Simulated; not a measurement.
## Bi2Te2S (Tetradymite): band structure with r2SCAN

Bi2Te2S (Tetradymite):

```
CELL_PARAMETERS angstrom
2.16272 1.24864 10.02359
-2.16272 1.24864 10.02359
0.00000 -2.49729 10.02359
ATOMIC_POSITIONS crystal
Bi 0.39200 0.39200 0.39200
Bi 0.60800 0.60800 0.60800
Te 0.78800 0.78800 0.78800
Te 0.21200 0.21200 0.21200
S 0.00000 0.00000 0.00000
```

- Program: an electronic-structure code
- Task: band structure
- Functional: r2SCAN
- Potentials or basis: built-in PAW
- Cutoff: 500 eV (not typed: the program's choice for these potentials)
- k mesh: 7 × 7 × 7
- Occupations: fermi-dirac, width 0.05 eV
- Spin: no spin polarisation
- Path: [["G", "L", "B1"], ["B", "Z", "G", "X"], ["Q", "F", "P1", "Z"], ["L", "P"]]
- Points for each segment of the path: 14

```
Pressure                : -2.4 GPa
Largest force           : 0.993 eV/Å
Band gap on the k mesh  : 0.46 eV, direct
Band gap along the path : 0.46 eV, direct
```

Forces in eV/Å, atoms in the order of the input:
```
Bi   0.000  0.000  0.563
Bi   0.000  0.000 -0.563
Te   0.000  0.000 -0.993
Te   0.000  0.000  0.993
S    0.000  0.000  0.000
```

Stress tensor (GPa, compression positive):
```
-2.11  0.00  0.00
 0.00 -2.11  0.00
 0.00  0.00 -2.91
```

Levels at the corners of the path, in eV from the valence-band top:
```
point  band 30  band 31  band 32  band 33  band 34  band 35  band 36  band 37  band 38  band 39
    Γ    -1.31    -1.31    -0.75    -0.75     0.00     0.46     1.04     1.04     2.40     2.54
    L    -3.07    -2.50    -2.42    -1.05    -0.60     0.92     1.48     3.06     3.12     3.25
   B1    -3.28    -2.37    -2.06    -1.13    -0.87     1.37     1.95     2.96     2.96     3.92
    B    -3.28    -2.37    -2.06    -1.13    -0.87     1.37     1.95     2.96     2.96     3.92
    Z    -1.12    -1.12    -1.02    -1.02    -0.75     1.25     1.43     1.43     2.09     2.15
    Γ    -1.31    -1.31    -0.75    -0.75     0.00     0.46     1.04     1.04     2.40     2.54
    X    -2.97    -2.80    -1.71    -1.42    -0.82     1.37     2.29     2.41     3.54     3.55
    Q    -2.97    -2.80    -1.71    -1.42    -0.82     1.37     2.29     2.41     3.54     3.55
    F    -2.00    -1.97    -1.90    -1.72    -1.06     1.27     2.05     2.34     2.77     2.92
   P1    -2.49    -2.20    -1.46    -1.40    -1.25     1.48     1.76     2.01     2.91     3.24
    Z    -1.12    -1.12    -1.02    -1.02    -0.75     1.25     1.43     1.43     2.09     2.15
    L    -3.07    -2.50    -2.42    -1.05    -0.60     0.92     1.48     3.06     3.12     3.25
    P    -2.49    -2.20    -1.46    -1.40    -1.25     1.48     1.76     2.01     2.91     3.24
```

Wall time 70 s on 2 threads of Intel(R) Xeon(R) Processor @ 2.70GHz (shared host), peak memory 1.1 GiB.

Caveat: spin-orbit coupling is left out, which as a rule narrows the gap of such compounds by several tenths of an eV; the PAW data sets come from PBE, with cores solved anew for the run's functional, which leaves a small shift of forces and pressure. r2SCAN opens gaps a little over a GGA but as a rule still falls short of measured ones.
